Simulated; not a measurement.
# Ga2O3 (P1): notebook

Aim: see how the results for Ga2O3 move with the level of theory and the settings. Levels: PBE, r2SCAN. Tasks: projected density of states, band structure.

Everything below comes from runs of the program. Logs are shortened: lines on timing, memory, paths and dates and some standing lists are left out, and cuts for length are marked.

## Step 1: The cell of the first run

The typed cell holds 10 atoms: a = 5.194 Å, b = 5.408 Å, c = 5.506 Å, α = 56.08°, β = 53.68°, γ = 54.68°.

## Step 2: Projected density of states, PBE (cell sheared at random, sigma 0.03, atoms nudged by 0.01 Å)

input.yaml

```yaml
crystal:
  lattice:
    - [2.31792125, 1.25812645, 4.47426622]
    - [-2.55099343, 1.42869694, 4.54915012]
    - [0.0311823, -3.00436059, 4.61370793]
  atoms:
    - { symbol: Ga, position: [0.35532441, 0.35765176, 0.35486328] }
    - { symbol: Ga, position: [0.14258232, 0.14427422, 0.14809317] }
    - { symbol: Ga, position: [0.64684635, 0.64193288, 0.64522376] }
    - { symbol: Ga, position: [0.85928943, 0.85230765, 0.85449679] }
    - { symbol: O, position: [0.55159001, 0.94817659, 0.25058366] }
    - { symbol: O, position: [0.2498911, 0.55249629, 0.94857095] }
    - { symbol: O, position: [0.94469321, 0.25448621, 0.54970061] }
    - { symbol: O, position: [0.44761172, 0.05485042, 0.74694518] }
    - { symbol: O, position: [0.74921867, 0.44349733, 0.05594139] }
    - { symbol: O, position: [0.05295279, 0.75032667, 0.44558121] }
kpoints:
  mp_grid: { grid: [7, 7, 6] }
  band_path:
    path: [[-0.5, -0.5, -0.5], [0.0, 0.0, 0.0], [0.0, 0.0, 0.5]]
    npoints: 6
scf:
  occupations: { method: fermi_dirac, width: 0.05 }
hamiltonian:
  xc: pbe
  pseudopotentials: { kind: all_electron, lapw: { basis_error: 0.002 } }
output:
  forces: true
  stress: true
  eigenvalues: true
  fatbands: false
  dos: { projected: true, de: 0.2, e_range: [-10, 8] }
  populations: true
```

Potentials or basis: all-electron LAPW, scalar-relativistic.

Started as:

```sh
$ dft run input.yaml --threads 8 --pin off --max-ram 24576MiB --backend cpu --events-out ev --progress --plain --runs-dir out
```

The log of the run:

```text
Warning: RAYON_NUM_THREADS=8 ignored (pool sized by the plan → 8); use --threads N
Ga: projections on atomic orbitals take those of the free atom 1s2 2s2 2p6 3s2 3p6 3d10 4s2 4p1, of charge +0.00 (hamiltonian.pseudopotentials.projection_atoms)
O: projections on atomic orbitals take those of the free atom 1s2 2s2 2p4, of charge +0.00 (hamiltonian.pseudopotentials.projection_atoms)
LAPW: plane waves up to 11.038 Å⁻¹, error target 2.0e-3 eV per atom; small_component_spin mean_spin; O in spheres of 0.817 Å, 8 of its electrons in bands, Dirac shells []; Ga in spheres of 1.018 Å, 21 of its electrons in bands, Dirac shells [] (how accurate: hamiltonian.pseudopotentials.lapw.basis_error, Limitations)
Engine: dft, x86_64-unknown-linux-gnu
Pseudopotentials: kind: all_electron
Pseudopotential: Ga, LAPW, valence charge 21, lapw/all_electron/scalar/gaussian/Ga, Koelling and Harmon's equation, gaussian nucleus
Pseudopotential: O, LAPW, valence charge 8, lapw/all_electron/scalar/gaussian/O, Koelling and Harmon's equation, gaussian nucleus
Functional definition: PBE
  parameter kappa = 0.804
  parameter beta = 0.06672455060314922
  exchange = pbe_x(kappa = kappa, mu = beta*pi^2/3)
  correlation = pbe_c(beta = beta)
Crystal: 10 atoms, lattice volume = 96.036 Å³
Basis set: ecut = 464.1751467728121 eV, 2185 PW (Γ), FFT grids on a1−a3, −a1+a2, a1, exchange–correlation at level 2
Bands: 80, of which v1, the nominal top of the filled ones, is band 66 counted from 1 (65 counted from 0)
Symmetry: 1 space group operations
Space group: P1 (ITA 1), of the structure as read, at distance tolerance 4.6e-5 Å
k-points: 148 of 294 (time reversal used)
Non-local potential: Ga, projectors of the file, none
[... 39 lines left out ...]
  atom   2  Ga     0.21660544     0.03699880     0.04549354
  atom   3  Ga    -0.77610865     0.52555214     0.12903337
  atom   4  Ga    -0.41052271     0.17127588    -0.06478583
  atom   5  O      0.33615070     0.14358409    -0.01021647
  atom   6  O     -0.08890368    -0.15978611    -0.15656220
  atom   7  O      0.15905397    -0.26766538    -0.17612556
  atom   8  O     -0.16546965    -0.33758060     0.01533150
  atom   9  O      0.07243146     0.69441471     0.28430590
  atom  10  O      0.12907280    -0.05229192     0.22508991
  max |Σ_I F_I| component: 3.27e-6 eV/Å
--- Stress (GPa, compression-positive) ---
       19.432427       9.837551       3.779031
        9.837551      10.229903       5.744941
        3.779031       5.744941       6.609852
  P = ⅓ Tr σ = 12.0907 GPa (120.907 kbar)
--- Band table (eV; the first three rows and the last of 148) ---
  k-point 0: bands = ["-493.0378", "-493.0050", "-492.9524", "-492.9496", "-492.8447", "-492.8386", "-130.3216", "-130.2615", "-130.2540", "-130.2225", "-81.1039", "-81.0814", "-81.0531", "-81.0388", "-81.0374", "-81.0251", "-81.0168", "-81.0025", "-80.9808", "-80.9766", "-80.9679", "-80.9369", "-8.1078", "-6.2336", "-6.2167", "-6.1842", "-5.8523", "-5.7580", "-1.8229", "-1.7366", "-1.7085", "-1.6687", "-1.6038", "-1.5709", "-1.5630", "-1.5192", "-1.4961", "-1.4884", "-1.4279", "-1.4175", "-1.3887", "-1.3650", "-1.3404", "-1.3042", "-1.1335", "-1.0699", "-0.5521", "-0.4014", "3.6392", "4.5247", "5.6412", "5.7468", "6.7018", "6.9445", "7.3775", "7.5032", "7.6818", "9.7585", "10.0116", "10.2083", "10.4299", "10.5081", "10.5929", "10.6347", "10.9236", "10.9761", "13.8400", "17.6639", "17.8934", "20.0673", "20.4879", "21.2787", "21.4119", "21.7391", "22.0782", "22.4636", "23.2447", "23.5874", "24.6403", "24.7242"]
  k-point 1: bands = ["-493.0378", "-493.0050", "-492.9524", "-492.9496", "-492.8447", "-492.8386", "-130.3216", "-130.2615", "-130.2540", "-130.2225", "-81.1039", "-81.0814", "-81.0531", "-81.0388", "-81.0374", "-81.0251", "-81.0168", "-81.0025", "-80.9808", "-80.9766", "-80.9679", "-80.9369", "-7.9899", "-6.3543", "-6.2183", "-6.1861", "-5.8767", "-5.7743", "-1.8030", "-1.7276", "-1.6966", "-1.6584", "-1.6061", "-1.5844", "-1.5476", "-1.5180", "-1.4931", "-1.4877", "-1.4418", "-1.4300", "-1.3941", "-1.3609", "-1.3259", "-1.2823", "-1.1382", "-1.0940", "-0.6491", "-0.4605", "3.7940", "4.5056", "5.3045", "6.2010", "6.3960", "7.1994", "7.5832", "7.9972", "8.2625", "9.1163", "9.7354", "9.9649", "10.1074", "10.3930", "10.4602", "10.5717", "10.8942", "10.9620", "14.6561", "17.6152", "18.2098", "19.6739", "20.2477", "20.6815", "21.5160", "22.0857", "22.5850", "22.8259", "23.0625", "23.6327", "24.5540", "24.7526"]
  k-point 2: bands = ["-493.0378", "-493.0050", "-492.9524", "-492.9496", "-492.8447", "-492.8386", "-130.3216", "-130.2615", "-130.2540", "-130.2225", "-81.1039", "-81.0814", "-81.0531", "-81.0388", "-81.0374", "-81.0251", "-81.0168", "-81.0025", "-80.9808", "-80.9765", "-80.9679", "-80.9369", "-7.6598", "-6.7044", "-6.2189", "-6.1907", "-5.9142", "-5.8079", "-1.7570", "-1.7046", "-1.6657", "-1.6365", "-1.6102", "-1.5949", "-1.5399", "-1.5255", "-1.5027", "-1.4896", "-1.4472", "-1.4439", "-1.4071", "-1.3583", "-1.3263", "-1.2451", "-1.1566", "-1.0763", "-0.8159", "-0.6253", "4.1222", "4.7703", "4.8446", "6.2742", "6.8998", "7.6635", "7.7517", "8.2813", "8.9042", "8.9698", "9.1601", "9.3326", "9.8660", "10.0818", "10.2555", "10.2804", "10.8553", "10.9643", "16.1269", "17.4902", "18.1579", "18.8344", "20.1479", "20.5659", "21.6620", "22.3857", "22.5833", "22.7605", "23.6875", "23.8167", "24.2744", "24.5277"]
  k-point 147: bands = ["-493.0378", "-493.0050", "-492.9524", "-492.9496", "-492.8447", "-492.8386", "-130.3216", "-130.2615", "-130.2540", "-130.2225", "-81.1039", "-81.0814", "-81.0531", "-81.0391", "-81.0372", "-81.0251", "-81.0168", "-81.0025", "-80.9808", "-80.9766", "-80.9678", "-80.9369", "-7.1156", "-6.8790", "-6.3993", "-6.2312", "-6.1284", "-5.8432", "-1.7332", "-1.7099", "-1.6623", "-1.6224", "-1.6122", "-1.5976", "-1.5750", "-1.5652", "-1.4972", "-1.4953", "-1.4726", "-1.4463", "-1.3838", "-1.3539", "-1.3295", "-1.3150", "-1.1671", "-1.0957", "-0.8366", "-0.6290", "4.2609", "4.6040", "5.5345", "6.0266", "7.0541", "7.2721", "8.0715", "8.3782", "8.7885", "9.0613", "9.2291", "9.5184", "9.9063", "10.0122", "10.1186", "10.5276", "10.6287", "10.6683", "17.2317", "17.4308", "18.0974", "18.2936", "20.2607", "20.9909", "21.3635", "22.1078", "22.5056", "22.8113", "23.2483", "23.6653", "24.1736", "24.4774"]
--- Löwdin populations: 10 sites ---
  site symbol       q [e]
     0     Ga     29.9540
     1     Ga     29.9580
     2     Ga     29.9564
     3     Ga     29.9596
     4      O      8.6556
     5      O      8.6589
     6      O      8.6491
     7      O      8.6557
     8      O      8.6607
     9      O      8.6492
  spilling = 0.001413 (of n_electrons = 172.000000)
```

bands.tsv:

```text
[... 22 lines left out ...]
```

dos.tsv:

```text
# E-E_F[eV]	g_bin_mean(E)[states/eV]	N(E)
# format = dft-dos/2
# fermi_ev = 12.551664
# fermi_mp_grid = 7 7 6
# fermi_mp_shift = 0 0 0
# g_bin_mean(E): the states in a bin one row spacing wide, centred on E, divided by that spacing. States that the method places at a single energy (under output.dos.method: tetrahedron, those of a tetrahedron whose four corners have one energy) are counted whole in the row whose bin holds that energy (on the edge of two bins, in the lower row). The sum of g_bin_mean over a run of rows, times the row spacing, is the number of states from half a spacing under the first of them to half a spacing over the last (a plain sum, not the trapezoid rule).
-10.000000	0.000000e0	9.600000e1
-9.800000	0.000000e0	9.600000e1
-9.600000	0.000000e0	9.600000e1
-9.400000	0.000000e0	9.600000e1
-9.200000	0.000000e0	9.600000e1
-9.000000	5.930525e-5	9.600000e1
[... 83 lines left out ...]
7.800000	2.636483e0	1.421673e2
8.000000	2.724538e0	1.426956e2
```

Run time: 10 min. Hardware: 8 threads of AMD EPYC (Zen 3), shared host; peak memory 3.2 GiB.

What came out:

| Quantity | Value |
| --- | --- |
| Free energy | -223892.2140 eV |
| Pressure | 12.1 GPa |
| Largest force | 0.966 eV/Å |
| Band gap on the k mesh | 2.68 eV, indirect (least direct gap 2.86 eV) |
| Band gap along the path | 2.85 eV, indirect (least direct gap 2.86 eV) |
| Loewdin charges | Ga +1.05, +1.04; O -0.66, -0.65 e |

Forces in eV/Å, atoms in the order of the input:
```
Ga   0.528 -0.754 -0.292
Ga   0.217  0.037  0.045
Ga  -0.776  0.526  0.129
Ga  -0.411  0.171 -0.065
O    0.336  0.144 -0.010
O   -0.089 -0.160 -0.157
O    0.159 -0.268 -0.176
O   -0.165 -0.338  0.015
O    0.072  0.694  0.284
O    0.129 -0.052  0.225
```

Stress tensor (GPa, compression positive):
```
19.43  9.84  3.78
 9.84 10.23  5.74
 3.78  5.74  6.61
```

Levels at the corners of the path, in eV from the valence-band top:
```tsv
point	band 64	band 65	band 66	band 67	band 68	band 69
X	-0.37	-0.09	-0.01	5.83	5.95	7.77
Γ	-0.36	-0.07	-0.02	2.85	6.67	6.90
Y	-0.97	-0.18	-0.04	6.29	6.59	6.69
```

States per cell in windows of 1 eV (zero at the valence-band top; states under -8 eV left out):
```tsv
from (eV)	total	O8 2p	O5 2p	O7 2p	O10 2p	O6 2p	O9 2p
-8.0	0.29	0.03	0.03	0.04	0.04	0.03	0.03
-7.0	3.56	0.31	0.32	0.39	0.40	0.39	0.40
-6.0	2.86	0.28	0.28	0.31	0.32	0.33	0.32
-5.0	3.93	0.43	0.43	0.48	0.50	0.50	0.49
-4.0	4.73	0.54	0.55	0.62	0.62	0.62	0.63
-3.0	4.90	0.61	0.60	0.71	0.71	0.70	0.71
-2.0	7.51	1.12	1.14	1.12	1.14	1.09	1.10
-1.0	8.20	1.55	1.52	1.19	1.13	1.21	1.18
0.0	0.02	0.00	0.00	0.00	0.00	0.00	0.00
1.0	0.00	0.00	0.00	0.00	0.00	0.00	0.00
2.0	0.00	0.00	0.00	0.00	0.00	0.00	0.00
3.0	0.11	0.00	0.00	0.00	0.00	0.00	0.00
4.0	0.31	0.01	0.01	0.01	0.01	0.01	0.01
5.0	0.88	0.04	0.04	0.04	0.04	0.04	0.04
6.0	3.50	0.15	0.15	0.15	0.15	0.13	0.13
7.0	2.65	0.13	0.12	0.12	0.12	0.11	0.11
```

## Step 3: Band structure, r2SCAN (cell sheared at random, sigma 0.03, atoms nudged by 0.01 Å)

input.yaml, as its differences from that of step 2:

```diff
@@ -24,3 +24,3 @@
 hamiltonian:
-  xc: pbe
+  xc: r2scan
   pseudopotentials: { kind: all_electron, lapw: { basis_error: 0.002 } }
@@ -30,4 +30 @@
   eigenvalues: true
-  fatbands: false
-  dos: { projected: true, de: 0.2, e_range: [-10, 8] }
-  populations: true
```

Potentials or basis: all-electron LAPW, scalar-relativistic.

Started as:

```sh
$ dft run input.yaml --threads 8 --pin off --max-ram 24576MiB --backend cpu --events-out ev --progress --plain --runs-dir out
```

It took 9.4 min on 8 threads of AMD EPYC (Zen 3), shared host; peak memory 3.3 GiB.

The run converged. Its results:

- Free energy: -223937.4338 eV
- Pressure: 2.9 GPa
- Largest force: 0.973 eV/Å
- Band gap on the k mesh: 3.35 eV, indirect (least direct gap 3.54 eV)
- Band gap along the path: 3.53 eV, indirect (least direct gap 3.54 eV)

Forces in eV/Å, atoms in the order of the input:
```
Ga   0.524 -0.743 -0.347
Ga   0.211  0.050  0.103
Ga  -0.762  0.523  0.176
Ga  -0.413  0.147 -0.112
O    0.338  0.193 -0.065
O   -0.133 -0.056 -0.176
O    0.132 -0.262 -0.112
O   -0.162 -0.388  0.057
O    0.103  0.604  0.301
O    0.163 -0.067  0.174
```

Stress tensor (GPa, compression positive):
```
10.29 10.34  3.90
10.34  0.60  5.85
 3.90  5.85 -2.24
```

Levels at the corners of the path, in eV from the valence-band top:
| point | band 62 | band 63 | band 64 | band 65 | band 66 | band 67 | band 68 | band 69 | band 70 | band 71 |
| --- | --- | --- | --- | --- | --- | --- | --- | --- | --- | --- |
| X | -1.41 | -0.49 | -0.38 | -0.09 | -0.01 | 6.56 | 6.68 | 8.60 | 8.79 | 10.35 |
| Γ | -0.49 | -0.42 | -0.36 | -0.08 | -0.02 | 3.53 | 7.46 | 7.69 | 9.90 | 10.38 |
| Y | -1.26 | -1.13 | -0.99 | -0.18 | -0.04 | 7.05 | 7.37 | 7.45 | 7.62 | 10.42 |
